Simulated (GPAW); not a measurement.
Wanted: an ASE script for a GPAW 26.7.0 run.

```yaml
Task: equation of state
Functional: r2SCAN
Potentials_or_basis: GPAW PAW data sets (gpaw-data 1.2.1)
Cutoff: 800 eV
Basis: pw
k_mesh: 4 × 4 × 6
Occupations: fermi-dirac, width 0.05 eV
Spin: no spin polarisation
Ranks: 4
Maxiter: 150
Eos_scales: "[0.94, 0.96, 0.98, 1.0, 1.02, 1.04, 1.06]"
```

SnO2 (Cassiterite):

```xyz
6
Lattice="4.7380 0.0000 0.0000 0.0000 4.7380 0.0000 0.0000 0.0000 3.1865" Properties=species:S:1:pos:R:3 pbc="T T T"
Sn    2.3690    2.3690    1.5933
Sn    0.0000    0.0000    0.0000
O     3.8240    0.9140    1.5933
O     3.2830    3.2830    0.0000
O     0.9140    3.8240    1.5933
O     1.4550    1.4550    0.0000
```

The input as run:

run.py

```python
from ase import Atoms
from ase.eos import EquationOfState
from ase.io import Trajectory
from ase.units import GPa
from ase.parallel import parprint
from gpaw import GPAW, PW

atoms = Atoms(['Sn', 'Sn', 'O', 'O', 'O', 'O'],
              cell=[[4.738, 0.0, 0.0],
                    [0.0, 4.738, 0.0],
                    [0.0, 0.0, 3.1865]],
              scaled_positions=[[0.5, 0.5, 0.5],
                                [0.0, 0.0, 0.0],
                                [0.8071, 0.1929, 0.5],
                                [0.6929, 0.6929, 0.0],
                                [0.1929, 0.8071, 0.5],
                                [0.3071, 0.3071, 0.0]],
              pbc=True)

traj = Trajectory('eos.traj', 'w')
volumes, energies = [], []
for x in [0.94, 0.96, 0.98, 1.0, 1.02, 1.04, 1.06]:
    a = atoms.copy()
    a.set_cell(atoms.cell * x**(1 / 3), scale_atoms=True)
    calc = GPAW(mode=PW(800),
                xc='MGGA_X_R2SCAN+MGGA_C_R2SCAN',
                kpts={'size': (4, 4, 6), 'gamma': True},
                occupations={'name': 'fermi-dirac', 'width': 0.05},
                nbands=43,
                convergence={'density': 1e-05, 'energy': 1e-05},
                maxiter=150,
                txt=f'eos-{x:.2f}.txt')
    a.calc = calc
    energies.append(a.get_potential_energy(force_consistent=True))
    volumes.append(a.get_volume())
    p = -a.get_stress()[:3].mean() / GPa
    calc.write(f'eos-{x:.2f}.gpw')
    traj.write(a)
    parprint(f'{x:.2f} {volumes[-1]:10.4f} A^3 {energies[-1]:14.6f} eV {p:9.3f} GPa', flush=True)

v0, e0, B = EquationOfState(volumes, energies, eos='birchmurnaghan').fit()
parprint(f'V0 = {v0:.4f} A^3, E0 = {e0:.6f} eV, B0 = {B / GPa:.2f} GPa')
```

Potentials or basis: GPAW PAW data sets (gpaw-data 1.2.1), pw.

Command:

```sh
$ OMP_NUM_THREADS=1 mpirun -n 4 gpaw python run.py
```

It gave:

```json
{
  "Equilibrium volume": "12.03 Å³/atom (rough: see the caveat)",
  "Bulk modulus at fixed shape and positions": "215 GPa (rough)"
}
```

Caveat: the cell was scaled at fixed shape and fractional positions, which overstates the stiffness of a crystal with free parameters, most of all of layers and chains; the PAW data sets were made with another functional, which shifts forces and pressure a little.

Wall time 5.4 min on 4 MPI ranks on Arm Neoverse V1, with other jobs on the host, peak memory 0.82 GiB a rank.
